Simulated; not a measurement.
Runs of the program on ZrO2. The structure is tetragonal, space group P4_2/mnm (No. 136). The conventional cell has a = 4.868 Å, b = 4.868 Å, c = 3.259 Å, α = 90.00°, β = 90.00°, γ = 90.00°. Zr (site symmetry mmm) has 6 O at 2.10 to 2.11 Å as nearest neighbours. O (site symmetry m2m) has 3 Zr at 2.10 to 2.11 Å as nearest neighbours. Measurements of this composition are mostly on another form, of space group No. 14.

```tsv
level	U	hubbard projectors	double counting	gap on the mesh (eV)	pressure (GPa)	largest force (eV/Å)
PBEsol+U	Zr d U = 5 eV	ortho-atomic (the default)	fll (the default)	4.32	(b)	0.09
PBEsol+U	Zr d U = 6 eV	ortho-atomic (the default)	fll (the default)	4.46	3.9	0.09
PBEsol+U	Zr d U = 2 eV	ortho-atomic (the default)	fll (the default)	3.85	-0.8	0.08
PBEsol+U	Zr d U = 8 eV	ortho-atomic (the default)	fll (the default)	4.70	(a)	0.09
PBEsol+U	Zr d U = 3 eV	ortho-atomic (the default)	fll (the default)	4.00	0.3	0.08
PBEsol+U	Zr d U = 4 eV	ortho-atomic (the default)	fll (the default)	4.16	1.5	0.09
PBEsol	-	-	-	3.55	-2.8	0.06
```

Alike in all rows: task density of states; potentials or basis built-in PAW; no spin polarisation; cell as given; k mesh 5 × 5 × 6; cutoff (eV) 420; smearing fermi-dirac 0.05 eV.

Problem. Fill in the values left out.

Solution. (a) 6.7; (b) 2.7.

Caveats: odd divisions of the mesh miss points on the zone boundary, where band edges often lie, so the gap on the mesh can be too wide; the PAW data sets come from PBE, with cores solved anew for the run's functional, which leaves a small shift of forces and pressure.

A k mesh can miss the band edges, and the runs leave out spin-orbit coupling on Zr.

Runs at the PBE level aren't shown here.

Run times: 7 timed runs behind this (inputs of 6 atoms) took 4.1 to 5.8 s of wall time each (median 5.3 s), on 2 threads of Arm Neoverse V2. Launch command: `dft run input.yaml --threads 2 --pin off --max-ram 5632MiB --backend cpu --events-out ev --progress --plain --runs-dir out`. The hosts were shared, so the times are rough. The program was a development build.
